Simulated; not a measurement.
## YSn3: equation of state with PBE

The system is YSn3.

```
CELL_PARAMETERS angstrom
0.00000 3.82079 3.82079
3.82079 0.00000 3.82079
3.82079 3.82079 0.00000
ATOMIC_POSITIONS crystal
Sn 0.75000 0.75000 0.75000
Sn 0.25000 0.25000 0.25000
Sn 0.50000 0.50000 0.50000
Y 0.00000 0.00000 0.00000
```

The cell comes from a database or a generator and needn't be the stable form of this composition.

- Program: an electronic-structure code
- Task: equation of state
- Functional: PBE
- Potentials or basis: built-in PAW
- Cutoff: 420 eV
- Density cutoff: 1680 eV
- k mesh: 6 × 6 × 6
- Occupations: fermi-dirac, width 0.05 eV
- Spin: no spin polarisation

- Equilibrium volume: 28.16 Å³/atom
- Bulk modulus: 51 GPa
- Pressure derivative of the bulk modulus: 4.2

Energy against volume, from the lowest point:
```tsv
volume (Å³/atom)	energy (meV/atom)
26.215	23.81
26.773	11.44
27.331	3.66
27.889	0.00
28.447	0.06
29.004	3.47
29.562	9.90
```

All runs of the series together: 11 s on 2 threads of Arm Neoverse V2, with other jobs on the host.
